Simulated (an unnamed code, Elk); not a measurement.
## Deep levels in InSb

```
In Sb
1.0
     0.00000    3.23910    3.23910
     3.23910    0.00000    3.23910
     3.23910    3.23910    0.00000
In Sb
1 1
Direct
  0.00000 0.00000 0.00000
  0.75000 0.75000 0.75000
```

Atom numbers follow the list: In1, Sb2.

The cell is COD entry 9008853, as deposited and not checked against the literature; nothing was relaxed.

Theory: Elk 11.2.3 with local patches, DFT, PBE, all-electron APW+lo, Dirac cores, scalar-relativistic bands.

Sampling and basis: a Γ-centred 9×9×9 k mesh, Fermi–Dirac smearing of 0.0272 eV, R·Kmax = 8 on the mean sphere radius, lmax = 10, no spin polarisation; the unnamed code's LAPW agrees with Elk's plain run of this crystal in finding no gap (where the two part, Elk's levels and gaps are left out).

Levels are Kohn–Sham eigenvalues in eV below the Fermi level. Cores are solved by the Dirac equation on point nuclei, without Breit or QED terms; the bands are scalar-relativistic. These are initial-state values: measured binding energies are usually larger (except deep s levels of the heaviest atoms), while splittings and shifts carry over better.

Sb2 (sphere radius 2.44 bohr, 48.65 e inside): 1s 30280.3, 2s 4602.2, 2p1/2 4305.0, 2p3/2 4053.2, 3s 898.33, 3p1/2 776.91, 3p3/2 730.45, 3d3/2 516.14, 3d5/2 506.49, 4s 143.76, 4p1/2 102.72, 4p3/2 94.13

**Question.** List the core levels of In1.

**Answer.** 1s 27733.3, 2s 4148.0, 2p1/2 3867.9, 2p3/2 3657.0, 3s 783.87, 3p1/2 670.86, 3p3/2 632.76, 3d3/2 432.94, 3d5/2 425.14, 4s 115.48.

**Question.** What are the spin–orbit splittings of the core shells of Sb2?

**Answer.** 2p 251.8 eV, 3p 46.5 eV, 3d 9.6 eV, 4p 8.6 eV.

Shifts from these values (positive: deeper below the Fermi level) under changes of the run:

| change | In1 1s (eV) | In1 4s (eV) | Sb2 1s (eV) | Sb2 4p3/2 (eV) |
| --- | --- | --- | --- | --- |
| volume scaled by 1.06 | -0.06 | -0.09 | -0.05 | -0.07 |
| functional AM05 | -31.00 | -0.27 | ? | ? |
| volume scaled by 0.97 | +0.05 | +0.06 | +0.04 | +0.05 |
| volume scaled by 1.03 | -0.03 | -0.05 | -0.03 | -0.04 |
| functional PBEsol | -14.88 | -0.17 | -15.60 | -0.16 |
| volume scaled by 0.99 | +0.01 | +0.02 | +0.01 | +0.01 |
| volume scaled by 1.02 | -0.02 | -0.03 | -0.02 | -0.03 |
| volume scaled by 0.98 | +0.03 | +0.04 | +0.02 | +0.03 |
| volume scaled by 1.01 | -0.01 | -0.02 | -0.01 | -0.01 |
| volume scaled by 1.04 | -0.05 | -0.06 | -0.03 | -0.05 |

**Question.** What belongs in the row "functional AM05", column "Sb2 4p3/2 (eV)"?

**Answer.** -0.23.

**Question.** What belongs in the row "functional AM05", column "Sb2 1s (eV)"?

**Answer.** -32.61.

Wall times with 2 atoms in the input: unnamed code, 39 s, on one thread (where recorded). Some hosts were shared, so the times are rough. The unnamed code was a development build.
